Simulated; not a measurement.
Charge transition levels of the Cr on the Ga site in AlGaN$_{2}$, term by term

The calculation used DFT PBE, scalar-relativistic, plane waves, PAW. Settings: 420 eV cutoff, 3×3×3 k-mesh, Gaussian smearing of 0.01 eV, collinear spin.

Host crystal, relaxed:

```yaml
crystal:
  lattice:
    - [3.16827, 0.00000, 0.00000]
    - [0.00000, 3.16827, 0.00000]
    - [0.00000, 0.00000, 4.46314]
  atoms:
    - { symbol: Al, position: [0.50000, 0.50000, 0.50000] }
    - { symbol: Ga, position: [0.00000, 0.00000, 0.00000] }
    - { symbol: N, position: [0.50000, 0.00000, 0.73827] }
    - { symbol: N, position: [0.00000, 0.50000, 0.26173] }
```

The Cr on the Ga site was set at (0.000, 0.000, 0.000) of the host cell, in a supercell of 8 sites (90 Å³), relaxed at fixed cell in each charge q. The host's Kohn–Sham gap is 2.65 eV and its static dielectric constant 9.6 (mean). For each charge: the supercell's free energy over the neutral one with q electrons exchanged at the valence band top, F(q) − F(0) + qE_v; the image-charge term; and the term that aligns the potential far from the defect with the host's.

| q | F(q) − F(0) + qE_v (eV) | image charge (eV) | alignment (eV) |
| --- | --- | --- | --- |
| +1 | -2.391 | 0.474 | 0.246 |
| 0 | 0.000 | 0.000 | 0.000 |
| -1 | 2.815 | 0.474 | -0.297 |

Question: Add the terms and find the levels between neighbouring charges, ε(q/q′) = [A(q′) − A(q)]/(q − q′), with and without the two corrections.

Answer: A(q): -1.672 eV for +1, 0.000 eV for 0, 2.991 eV for -1.
```tsv
level	corrected (eV over E_v)	uncorrected (eV)
(+1/0)	1.67	2.39
(0/-1)	2.99	2.81
```

As a check, a point charge in a simple cubic cell of this volume has q²αe²/(2εL) = 0.474 q² eV (e² = 14.40 eV Å, α = 2.837, L = 4.47 Å); the shape of the real cell can change it somewhat. The term grows as q², so it pushes donor levels down and acceptor levels up. The program doubts the alignment for q = +1, -1, so levels beside it are uncertain by about that term.

Question: Which of these charges is lowest with the Fermi level at the valence band top, at mid-gap and at the conduction band bottom?

Answer: The line A(q) + qE_F that lies lowest gives the charge: +1 at E_F = 0.00 eV, +1 at E_F = 1.32 eV, 0 at E_F = 2.65 eV. (0/-1) falls outside this Kohn–Sham gap, so the change of charge isn't reached within it; the real gap is usually wider and may hold a localised level, while a level that comes from a carrier in the host's bands only marks the band edge and moves with it. In charge 0 the cell has partly filled levels, from a carrier spread over the host's bands, a defect level that the small cell broadens into a band, or a degenerate defect level that the symmetric start can't split, so the levels beside it are doubtful. In charge -1 the extra carrier may sit in the host's bands, sampled away from their edge; a term of -0.35 eV would put the level beside it at that edge (it also undoes corrections that don't apply to a spread carrier) and isn't included above. Charges beyond those computed could lie lower near the band edges.

Question: The neutral defect forms at 1.36 eV with atoms taken from and returned to the elements. What are the formation energies at those three Fermi levels, and what share of sites would hold the defect at 1200 K with E_F at mid-gap, if the host still stood at that temperature?

Answer: E_f = E_f(0) + A(q) + qE_F = -0.31, 1.01, 1.36 eV. In the dilute limit the share is exp(−E_f/k_BT) = exp(−1.010/0.1034) = 5.8×10⁻⁵, leaving out degeneracy and vibrational entropy. A negative value marks a Fermi level that can't be reached at these chemical potentials: the defect would form first and pull it back. Both elements stand at their elemental potentials, a limit that the host or competing compounds often put out of reach. The small cell and the narrow Kohn–Sham gap leave errors of tenths of an eV or more, which change the share by orders of magnitude.

Time and hardware: 8 of the runs behind this took 0.58 to 28 s of wall time each (median 3.9 s), on 1 to 4 threads of Intel Xeon 6975P-C (Granite Rapids), where recorded. Of these: PBE single point, 0.58 s on 4 threads; PBE relaxation (3 runs), 3.6 to 4.4 s each on 4 threads. The times give a sense of scale, and aren't a controlled comparison. Some machines were shared, so the times are rough. The program was a development build.
